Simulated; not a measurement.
# ZnPt: work and stress of cleavage

Method: DFT PBE, scalar-relativistic, plane waves, PAW. The runs took a 420 eV cutoff, a Γ-centred 20×17×7 mesh and Gaussian smearing (0.15 eV). Spin–orbit coupling is left out, which can shift energies with elements as heavy as these. No spin polarisation. Energies are free energies at this smearing, counted from the undisturbed cell; pressure is positive in compression.

The starting cell (relaxed at this level; it needn't be the usual structure):

```yaml
crystal:
  lattice:
    - [0.00000, -2.87732, 0.00000]
    - [0.00000, 0.00000, -3.52532]
    - [8.63195, 0.00000, 0.00000]
  atoms:
    - { symbol: Zn, position: [0.50000, 0.50000, 0.08332] }
    - { symbol: Zn, position: [0.50000, 0.50000, 0.41665] }
    - { symbol: Zn, position: [0.50000, 0.50000, 0.74998] }
    - { symbol: Pt, position: [0.00000, 0.00000, 0.24998] }
    - { symbol: Pt, position: [0.00000, 0.00000, 0.58332] }
    - { symbol: Pt, position: [0.00000, 0.00000, 0.91665] }
```

The cut lies on the cell's a–b face, a (1 0 0) plane (indices in the standard cell, whose axes needn't be the Cartesian ones shown) of area 10.14 Å², between layers 1.44 Å apart. Vector c is lengthened by d along the normal with the atoms' Cartesian places fixed: one unrelaxed cut a cell. The traction is positive where the two halves pull on each other.

```
d (Å) energy (J/m²) traction (GPa)
 0.00           0.00             0.0
 0.50           0.80            24.1
 1.00           1.95            19.7
 2.00           3.18             6.5
 3.00           3.54             1.7
 6.00           3.67             0.1
```

Problem. What are the work of separation and the cleavage stress, and do they fit the universal binding curve?

Solution. The energy levels off near W ≈ 3.67 J/m² (the traction is down to 0.1 GPa), the energy of the two unrelaxed faces, 1.84 J/m² each on average. The largest sampled traction is 24.1 GPa at d = 0.50 Å, and a parabola through it and its two neighbours peaks at σ_max ≈ 25.8 GPa, d ≈ 0.67 Å. The curve E = W[1 − (1 + d/ℓ)exp(−d/ℓ)] peaks in traction at d = ℓ with σ_max = W/(eℓ); with 1 J/m² per Å = 10 GPa this W and σ_max give ℓ = 0.52 Å. A parabola through that curve at the same three d peaks at 0.66 Å, against 0.67 Å here, a fair fit. Real crystals break at far lower stress, because cracks concentrate it, and on the plane of lowest W, which needn't be this one.

The cut is rigid; relaxing the faces lowers these energies and usually the stresses.

In a metal these slopes depend on the k mesh and the smearing.

Cost: 6 runs of about 21 core-minutes in all, on Arm Neoverse V1 (shared hosts).